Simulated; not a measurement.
The system is LuBi.

```
Bi Lu
1.0
     0.00000    3.10197    3.10197
     3.10197    0.00000    3.10197
     3.10197    3.10197    0.00000
Bi Lu
1 1
Direct
  0.00000 0.00000 0.00000
  0.50000 0.50000 0.50000
```

The cell comes from a database or a generator and needn't be the stable form of this composition.

Base run:

- Program: an electronic-structure code
- Functional: PBEsol
- Potentials or basis: all-electron LAPW, scalar-relativistic
- Cutoff: 216 eV (chosen from the basis error)
- Basis error allowed: 0.001 eV/atom
- k mesh: 6 × 6 × 6
- Occupations: fermi-dirac, width 0.05 eV
- Spin: no spin polarisation

Its results: pressure -1.9 GPa.

The run is repeated on the same cell with these changes: potentials or basis from all-electron LAPW, scalar-relativistic to all-electron LAPW, relativistic spinors; spin from no spin polarisation to spin-orbit coupling, no magnetisation. What comes out?

Pressure -2.4 GPa.

Caveats: the k mesh is thin for a metal, which can move the energy by tens of meV per atom.

Wall time of the runs with 2 atoms in the input: PBEsol band structure, 21 s; PBEsol band structure with spin-orbit coupling, 2.9 min. They ran on one thread of AMD EPYC 7R43 (Zen 3). The times give a sense of scale, and aren't a controlled comparison. The hosts were shared, and the program was a development build.
